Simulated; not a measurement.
# SnPd₃, one cell by several methods

```yaml
crystal:
  lattice:
    - [3.96700, 0.00000, 0.00000]
    - [0.00000, 3.96700, 0.00000]
    - [0.00000, 0.00000, 3.96700]
  atoms:
    - { symbol: Sn, position: [0.00000, 0.00000, 0.00000] }
    - { symbol: Pd, position: [0.50000, 0.50000, 0.00000] }
    - { symbol: Pd, position: [0.00000, 0.50000, 0.50000] }
    - { symbol: Pd, position: [0.50000, 0.00000, 0.50000] }
```

Atom numbers follow the list: Sn1, Pd2, Pd3, Pd4.

The cell comes from COD entry 9004160, which wasn't checked; take it as a given geometry.

Spin polarisation is left out, and whether a magnetic state lies lower isn't shown here.

Spin–orbit coupling is left out, though it moves levels of the heavy atoms by tenths of an eV or more.

All numbers are computed: DFT, PBE, PAW with the program's default frozen-core files, scalar-relativistic; DFT, PBE, all-electron PAW with datasets made for the crystal, scalar-relativistic; DFT, PBE, all-electron LAPW, scalar-relativistic.

For PAW: a Γ-centred 8×8×8 k mesh, Fermi–Dirac smearing of 0.05 eV, cutoff 420 eV, no spin polarisation. The crystal-made all-electron datasets (AE datasets) take a cutoff of 260 eV at this cell. LAPW targets a basis error of 1 meV/atom. The runs share mesh, smearing and spin set-up. Plane-wave (PAW) pressures include the program's estimate of the Pulay term.

Stress and pressure are positive in compression.

No spin–orbit coupling: at heavy atoms the gradients can be off by tens of per cent for that reason.

In a metal, gradients converge slowly with the k mesh: the values move by tens of per cent from one mesh to another, at times in sign, so only the comparison on one mesh counts.

Levels count from the Fermi level.

```json
{"quantity": "pressure (GPa)", "PAW": "?", "AE datasets": "9.35", "LAPW": "9.35"}
{"quantity": "highest filled level at R (eV)", "PAW": "-0.428", "AE datasets": "-0.427", "LAPW": "-0.427"}
{"quantity": "lowest empty level at R (eV)", "PAW": "0.603", "AE datasets": "0.598", "LAPW": "0.598"}
{"quantity": "highest filled level at X (eV)", "PAW": "-0.072", "AE datasets": "-0.072", "LAPW": "-0.072"}
{"quantity": "lowest empty level at X (eV)", "PAW": "4.120", "AE datasets": "4.120", "LAPW": "4.119"}
{"quantity": "highest filled level at M (eV)", "PAW": "-1.126", "AE datasets": "-1.129", "LAPW": "-1.129"}
{"quantity": "lowest empty level at M (eV)", "PAW": "0.913", "AE datasets": "0.912", "LAPW": "0.912"}
{"quantity": "field gradient Vzz at Pd2 (10²¹ V/m²)", "PAW": "-8.27", "AE datasets": "-8.29", "LAPW": "–"}
```

**Question.** Fill in "PAW" for the row "pressure (GPa)".

**Answer.** 9.43.

Run times: 3 timed runs behind this (inputs of 4 atoms) took 31 s to 1.9 min of wall time each, on one thread of Arm Neoverse V1. Launch command: `dft run input.yaml --threads 1 --pin off --max-ram 4096MiB --backend cpu --events-out ev --progress --plain --runs-dir out`. The hosts were shared, and the program was a development build.
